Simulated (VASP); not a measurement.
Input of a VASP 6.6.1 run:

The input INCAR:

```
ALGO = Normal ; EDIFF = 1E-8
ENCUT = 520 ; GGA = PE
ISIF = 2 ; ISMEAR = -1
LASPH = True ; LCHARG = False
LEFG = True ; LREAL = False
LWAVE = False ; NBANDS = 17
NELM = 100 ; PREC = Accurate
SIGMA = 0.05
```

Contents of KPOINTS:

```
k-points
0
Gamma
  11 11 11
```

Contents of POSCAR:

```
ZrOs
1.0
    3.2764854400      0.0000000000      0.0000000000
    0.0000000000      3.2764854400      0.0000000000
    0.0000000000      0.0000000000      3.2764854400
Zr Os
1 1
Direct
    0.5088106602      0.5088106602      0.5088106602
    0.0000000000      0.0000000000      0.0000000000
```

Potentials or basis: VASP PAW PBE potentials, release 64 (Zr_sv, Os).

Launch:

```bash
$ cat potpaw_PBE.64/Zr_sv/POTCAR potpaw_PBE.64/Os/POTCAR > POTCAR
$ mpirun -np 1 vasp_std > vasp.out
```

**Question.** Predict the band gap on the k mesh.

**Answer.** None (metal or under the smearing width).

**Question.** Estimate the pressure.

**Answer.** 1.3 GPa.

**Question.** What does it give for the largest force?

**Answer.** 0.364 eV/Å.

Electric field gradients, principal values (V/Å²):
```csv
atom,Vxx,Vyy,Vzz
1 Zr,-0.094,-0.094,0.188
2 Os,-0.288,-0.288,0.577
```

Spin-orbit coupling is left out, which matters for the levels of Os.

The VASP run behind this (2 atoms in its input) took 53 s (wall time) on one MPI rank of Intel Xeon Platinum 8488C (Sapphire Rapids). The host was shared with other jobs, which can slow a run.
